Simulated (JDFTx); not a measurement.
# CuO (P1) in JDFTx: further runs, part 2 of 2

JDFTx 1.7.0 (patched build). The steps go on from the part before.

## 4. Single point, PBE+U

CuO.in

```
lattice \
    0.0000000000     3.9997187263     3.9997187263 \
    3.9997187263     0.0000000000     3.9997187263 \
    3.9997187263     3.9997187263     0.0000000000
coords-type Lattice
ion Cu     0.0294977200     0.0281008700     0.9080259900 1
ion O      0.4705022800     0.4718991300     0.5919740100 1

ion-species pseudo/Cu.upf
ion-species pseudo/O.upf
elec-cutoff 46 368
elec-ex-corr gga-PBE
kpoint-folding 6 6 6
elec-smearing Fermi 0.0018374661
elec-n-bands 19
add-U Cu d 0.073499
electronic-SCF nIterations 100 energyDiffThreshold 1e-09
electronic-minimize nIterations 30 energyDiffThreshold 1e-7
converge-empty-states yes
forces-output-coords Cartesian

dump-name run.$VAR
dump End Ecomponents EigStats BandEigs Kpoints Forces Stress RhoAtom
```

Potentials or basis: PseudoDojo-SR-PBE-0.5-standard with smoothed tails.

Started as:

```
jdftx -c 1 -i CuO.in -o CuO.out
```

Output:

```text
*************** JDFTx 1.7.0 (patched build) ***************

Input parsed successfully to the following command list (including defaults):
[... the input with its defaults ...]

---------- Setting up symmetries ----------

Found 48 point-group symmetries of the bravais lattice
Found 1 space-group symmetries with basis
Applied RMS atom displacement 0 bohrs to make symmetries exact.

---------- Initializing the Grid ----------
R =
[            0      3.99972      3.99972  ]
[      3.99972            0      3.99972  ]
[      3.99972      3.99972            0  ]
unit cell volume = 127.973
G =
[  -0.785453   0.785453   0.785453  ]
[   0.785453  -0.785453   0.785453  ]
[   0.785453   0.785453  -0.785453  ]
Minimum fftbox size, Smin = [  52  52  52  ]
Chosen fftbox size, S = [  54  54  54  ]

---------- Initializing tighter grid for wavefunction operations ----------
R =
[            0      3.99972      3.99972  ]
[      3.99972            0      3.99972  ]
[      3.99972      3.99972            0  ]
unit cell volume = 127.973
G =
[  -0.785453   0.785453   0.785453  ]
[   0.785453  -0.785453   0.785453  ]
[   0.785453   0.785453  -0.785453  ]
Minimum fftbox size, Smin = [  36  36  36  ]
Chosen fftbox size, S = [  36  36  36  ]

---------- Exchange Correlation functional ----------
Initalized PBE GGA exchange.
Initalized PBE GGA correlation.

---------- Setting up pseudopotentials ----------
Width of ionic core gaussian charges (only for fluid interactions / plotting) set to 0

Reading pseudopotential file 'pseudo/Cu.upf':
  'Cu' pseudopotential, 'PBE' functional
  Generated using ONCVPSP code by D. R. Hamann
  19 valence electrons, 4 orbitals, 6 projectors, 1001 radial grid points, with lMax = 2
    3S    l: 0   occupation:  2.0   eigenvalue: -4.215294
    3P    l: 1   occupation:  6.0   eigenvalue: -2.651240
    3D    l: 2   occupation: 10.0   eigenvalue: -0.185165
    4S    l: 0   occupation:  1.0   eigenvalue: -0.169411
  Core radius for overlap checks: 1.70 bohrs.

Reading pseudopotential file 'pseudo/O.upf':
  'O' pseudopotential, 'PBE' functional
  Generated using ONCVPSP code by D. R. Hamann
  6 valence electrons, 2 orbitals, 5 projectors, 936 radial grid points, with lMax = 2
    2S    l: 0   occupation:  2.0   eigenvalue: -0.880572
    2P    l: 1   occupation:  4.0   eigenvalue: -0.331869
  Core radius for overlap checks: 1.39 bohrs.

Initialized 2 species with 2 total atoms.

Folded 1 k-points by 6x6x6 to 216 k-points.

---------- Setting up k-points, bands, fillings ----------
Adding inversion symmetry to k-mesh for non-inversion-symmetric unit cell.
Reduced to 112 k-points under symmetry.
Computing the number of bands and number of electrons
Calculating initial fillings.
nElectrons:  25.000000   nBands: 19   nStates: 112

----- Setting up reduced wavefunction bases (one per k-point) -----
average nbasis = 1907.616 , ideal nbasis = 1906.993

---------- Setting up ewald sum ----------
Optimum gaussian width for ewald sums = 1.816603 bohr.
Real space sum over 1331 unit cells with max indices [  5  5  5  ]
Reciprocal space sum over 2197 terms with max indices [  6  6  6  ]

---------- Allocating electronic variables ----------
Initializing wave functions:  linear combination of atomic orbitals
Note: number of bands (19) exceeds available atomic orbitals (14)
Cu pseudo-atom occupations:   s ( 2 1 )  p ( 6 )  d ( 10 )
O pseudo-atom occupations:   s ( 2 )  p ( 4 )
	FillingsUpdate:  mu: +0.644341043  nElectrons: 25.000000
LCAOMinimize: Iter:   0  F: -201.1215639277374976  |grad|_K:  7.007e-03  alpha:  1.000e+00
	FillingsUpdate:  mu: +0.501613120  nElectrons: 25.000000
LCAOMinimize: Iter:   1  F: -201.4041873116808290  |grad|_K:  2.100e-03  alpha:  3.310e-01  linmin:  2.511e-01  cgtest: -8.390e-01
LCAOMinimize: 	Bad step direction: g.d > 0.
[... 12 lines of inner loops ...]
LCAOMinimize: Iter:   6  F: -201.4258223734902913  |grad|_K:  2.178e-06  alpha:  2.783e-01  linmin:  1.450e-04  cgtest: -5.037e-03
	FillingsUpdate:  mu: +0.485733833  nElectrons: 25.000000
LCAOMinimize: Iter:   7  F: -201.4258224415332563  |grad|_K:  2.514e-07  alpha:  7.090e-01  linmin: -5.262e-03  cgtest:  2.776e-02
LCAOMinimize: Converged (|Delta F|<1.000000e-06 for 2 iters).

-------- Electronic minimization -----------
Will mix electronic density at each iteration.
	FillingsUpdate:  mu: +0.485733833  nElectrons: 25.000000
	FillingsUpdate:  mu: +0.481468947  nElectrons: 25.000000
SCF: Cycle:  0   F: -201.452567562227614   dF: -2.675e-02   |Residual|: 6.834e-02   |deigs|: 7.647e-02
	FillingsUpdate:  mu: +0.488576420  nElectrons: 25.000000
SCF: Cycle:  1   F: -201.454507175750138   dF: -1.940e-03   |Residual|: 4.405e-02   |deigs|: 1.750e-02
	FillingsUpdate:  mu: +0.487227511  nElectrons: 25.000000
SCF: Cycle:  2   F: -201.456166996540958   dF: -1.660e-03   |Residual|: 1.638e-02   |deigs|: 5.736e-03
	FillingsUpdate:  mu: +0.488127974  nElectrons: 25.000000
SCF: Cycle:  3   F: -201.456217739500232   dF: -5.074e-05   |Residual|: 3.495e-03   |deigs|: 1.493e-03
	FillingsUpdate:  mu: +0.487877881  nElectrons: 25.000000
SCF: Cycle:  4   F: -201.456221167014832   dF: -3.428e-06   |Residual|: 7.431e-04   |deigs|: 4.092e-04
	FillingsUpdate:  mu: +0.487978064  nElectrons: 25.000000
SCF: Cycle:  5   F: -201.456221344214583   dF: -1.772e-07   |Residual|: 2.059e-04   |deigs|: 1.172e-04
	FillingsUpdate:  mu: +0.487988933  nElectrons: 25.000000
SCF: Cycle:  6   F: -201.456221367803124   dF: -2.359e-08   |Residual|: 6.312e-05   |deigs|: 6.122e-05
	FillingsUpdate:  mu: +0.487994085  nElectrons: 25.000000
SCF: Cycle:  7   F: -201.456221373144047   dF: -5.341e-09   |Residual|: 1.728e-05   |deigs|: 7.214e-05
	FillingsUpdate:  mu: +0.487992529  nElectrons: 25.000000
SCF: Cycle:  8   F: -201.456221374487114   dF: -1.343e-09   |Residual|: 7.798e-06   |deigs|: 5.793e-05
	FillingsUpdate:  mu: +0.487991784  nElectrons: 25.000000
SCF: Cycle:  9   F: -201.456221374815328   dF: -3.282e-10   |Residual|: 2.544e-06   |deigs|: 4.347e-05
	FillingsUpdate:  mu: +0.487991985  nElectrons: 25.000000
SCF: Cycle: 10   F: -201.456221374903947   dF: -8.862e-11   |Residual|: 1.202e-06   |deigs|: 5.759e-05
SCF: Converged (|Delta E|<1.000000e-09 for 2 iters).

Setting wave functions to eigenvectors of Hamiltonian
Converging empty states (this may take a while): |deigs|: 7.186e-04

# Stress tensor in Cartesian coordinates [Eh/a0^3]:
[ -0.000681761     0.000149  -0.00012534  ]
[     0.000149 -0.000654604 -0.000118899  ]
[  -0.00012534 -0.000118899 -0.000567232  ]

# Ionic positions in lattice coordinates:
ion Cu   0.029497720000000   0.028100870000000   0.908025990000000 1
ion O   0.470502280000000   0.471899130000000   0.591974010000000 1

# Forces in Cartesian coordinates:
force Cu   0.012415644271402   0.011348925710399  -0.008113089755429 1
force O  -0.012417190970825  -0.011354232094864   0.008111630767501 1

# Energy components:
   Eewald =     -128.0754165075052242
       EH =       65.1855716275763086
     Eloc =     -178.0017670449252876
      Enl =      -36.1256784856925606
      Exc =      -27.5095940666129657
 Exc_core =        4.6114028433343712
       KE =       98.4454893163920559
        U =        0.0146549237014532
-------------------------------------
     Etot =     -201.4553373937318668
       TS =        0.0008839811720895
-------------------------------------
        F =     -201.4562213749039472

IonicMinimize: Iter:   0  F: -201.456221374903947  |grad|_K:  1.078e-02
IonicMinimize: None of the convergence criteria satisfied after 0 iterations.

#--- Lowdin population analysis ---
# oxidation-state Cu +1.050
# oxidation-state O -0.927

Dumping 'run.eigStats' ...
	eMin: -3.617613 at state 3 ( [ +0.000000 +0.000000 +0.500000 ] spin 0 )
	HOMO: +0.487958 at state 4 ( [ +0.000000 +0.166667 +0.000000 ] spin 0 )
	mu  : +0.487992
	LUMO: +0.488029 at state 38 ( [ +0.166667 +0.500000 +0.000000 ] spin 0 )
	eMax: +1.520173 at state 13 ( [ +0.000000 +0.333333 +0.500000 ] spin 0 )
	HOMO-LUMO gap: +0.000072
	Optical gap  : +0.002836 at state 4 ( [ +0.000000 +0.166667 +0.000000 ] spin 0 )
Done!
```

Results:

| Property | Result |
| --- | --- |
| Free energy | -5481.9031 eV |
| Pressure | 18.7 GPa |
| Largest force | 0.961 eV/Å |
| Band gap on the k mesh | none (metal or under the smearing width) |
| Loewdin charges | Cu +1.05; O -0.93 e |

Forces on the atoms (eV/Å):
```
Cu   0.638  0.584 -0.417
O   -0.639 -0.584  0.417
```

Eigenvalues of the final occupation matrices:
```tsv
site	spin	trace	eigenvalues
atom 1 Cu	1	4.78	0.90 0.91 0.99 0.99 0.99
```

Caveat: the k mesh is coarse (spacing up to 0.43 Å⁻¹), so the values aren't converged; the atomic charges don't sum to the cell's charge; an odd number of electrons without spin polarisation forces a metal; a magnetic or distorted state may lie lower; the run has no spin polarisation; U without spin polarisation on a metal has little footing.

## 5. Single point, PBE+U

CuO.in, as its differences from that of step 4:

```diff
@@ -15,3 +15,3 @@
 elec-n-bands 19
-add-U Cu d 0.073499
+add-U Cu d 0.110248
 electronic-SCF nIterations 100 energyDiffThreshold 1e-09
```

Started as:

```
jdftx -c 1 -i CuO.in -o CuO.out
```

The run converged. Its results:

```
Free energy            : -5481.7087 eV
Pressure               : 18.9 GPa
Largest force          : 1.001 eV/Å
Band gap on the k mesh : none (metal or under the smearing width)
Loewdin charges        : Cu +1.03; O -0.91 e
```

Forces in eV/Å, atoms in the order of the input:
```
Cu   0.662  0.607 -0.442
O   -0.662 -0.608  0.442
```

Stress tensor (GPa, compression positive):
```
20.32 -4.49  3.79
-4.49 19.53  3.60
 3.79  3.60 16.96
```

Levels at points of the mesh, in eV from the Fermi level:
| k point | band 11 | band 12 | band 13 | band 14 | band 15 | band 16 |
| --- | --- | --- | --- | --- | --- | --- |
| (0.00, 0.00, 0.00) | -0.57 | -0.26 | -0.23 | 1.81 | 17.31 | 18.54 |
| (0.00, 0.00, 0.50) | -1.60 | 1.09 | 1.12 | 6.49 | 9.33 | 14.28 |
| (0.00, 0.50, 0.00) | -1.92 | -0.35 | 0.41 | 6.86 | 9.50 | 15.13 |
| (0.00, 0.50, 0.50) | -2.25 | -1.50 | -1.45 | 5.71 | 11.41 | 11.70 |
| (0.50, 0.00, 0.00) | -1.92 | -0.34 | 0.43 | 6.86 | 9.50 | 15.13 |
| (0.50, 0.00, 0.50) | -2.24 | -1.49 | -1.43 | 5.72 | 11.38 | 11.69 |
| (0.50, 0.50, 0.00) | -2.19 | -1.45 | -1.38 | 5.74 | 11.31 | 11.65 |
| (0.50, 0.50, 0.50) | -1.92 | -0.30 | 0.49 | 6.85 | 9.50 | 15.14 |

Eigenvalues of the final occupation matrices:
| site | spin | trace | eigenvalues |
| --- | --- | --- | --- |
| atom 1 Cu | 1 | 4.79 | 0.91 0.91 0.99 0.99 0.99 |

Caveat: the k mesh is coarse (spacing up to 0.43 Å⁻¹), so the values aren't converged; the atomic charges don't sum to the cell's charge; an odd number of electrons without spin polarisation forces a metal; a magnetic or distorted state may lie lower; the run has no spin polarisation; U without spin polarisation on a metal has little footing.

## 6. Summary

| level | U | gap on the mesh (eV) | pressure (GPa) | largest force (eV/Å) |
| --- | --- | --- | --- | --- |
| PBE | - | none | 18.4 | 0.88 |
| PBE+U | Cu d U = 1 eV | none | 18.5 | 0.92 |
| PBE+U | Cu d U = 2 eV | none | 18.7 | 0.96 |
| PBE+U | Cu d U = 3 eV | none | 18.9 | 1.00 |

Alike in all rows: task single point; potentials or basis PseudoDojo-SR-PBE-0.5-standard with smoothed tails; no spin polarisation; cell as given; k mesh 6 × 6 × 6; cutoff (eV) 1252; smearing fermi-dirac 0.05 eV; the mesh is coarse, so values aren't converged.

Caveats: all runs use coarse meshes; an odd number of electrons without spin polarisation forces a metal; a magnetic or distorted state may lie lower; the run has no spin polarisation; U without spin polarisation on a metal has little footing (some runs); semilocal functionals often make such compounds metallic where correlation or magnetic order opens a gap, which also shifts bond lengths (some runs).

Absolute energies hang on the potentials; compare differences alone.
